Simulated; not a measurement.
**AlRh: enthalpy against pressure**

AlRh, Pm-3m, a = 3.001 Å. The structure is a Materials Project entry; whether it is the stable form wasn't checked. The program: PBE, PAW, 420 eV, Γ-centred 14×14×14 mesh on 2 atoms, Gaussian smearing 0.10 eV; no spin polarisation. Cell and atoms are relaxed at each pressure, and no other structure is tried, so the rows at high pressure may lie past a change of phase. y is the enthalpy over the state at zero pressure; there V0 = 13.514 Å³/atom. The pressures are the targets, met within 0.06 GPa.

| P (GPa) | y (eV/atom) |
| --- | --- |
| -1.0 | -0.0845 |
| 0.0 | 0.0000 |
| 1.0 | 0.0841 |
| 4.0 | 0.3340 |
| 12.0 | 0.9839 |
| 25.0 | 1.9973 |
| 50.0 | ? |
| 90.0 | 6.5492 |

Fit y = c1 P + c2 P² + c3 P³ to the other rows, say what c1 and c2 mean, and predict the missing value.

Least squares on the rows shown. y = 0.084172 P − 0.00018842 P² + 6.8580×10⁻⁷ P³. Since dH/dP = V, c1 is V0: 0.084172 eV/GPa × 160.2 = 13.484 Å³ against 13.514; c2 = −V0/(2B0) gives B0 = 223 GPa, where a Birch–Murnaghan fit to the volumes of the same runs (not shown) gives 195 GPa: a cubic over this range folds the higher terms into c2. At P = 50.0 the fit asked for gives 3.8233 eV/atom. The run gave 3.8325 eV/atom, so the fit is 0.0092 eV/atom too low, 0.14 % of the span of the series, against an rms of 0.0002 eV/atom on the fitted rows. With a term in P⁴ added, a fit to the same known rows predicts 3.8374 eV/atom, a smaller miss on the other side.

The mesh isn't the same in all rows (14×14×14, 16×16×16).

Cost: 8 of the runs behind this (inputs of 2 atoms) took 1.1 to 11 s of wall time each (median 8.3 s), on 1 to 4 threads of AMD EPYC 9R45 (Zen 5), where recorded. Among them: PBE cell relaxation, 1.1 s on 4 threads. Some hosts were shared with other jobs. The program was a development build.
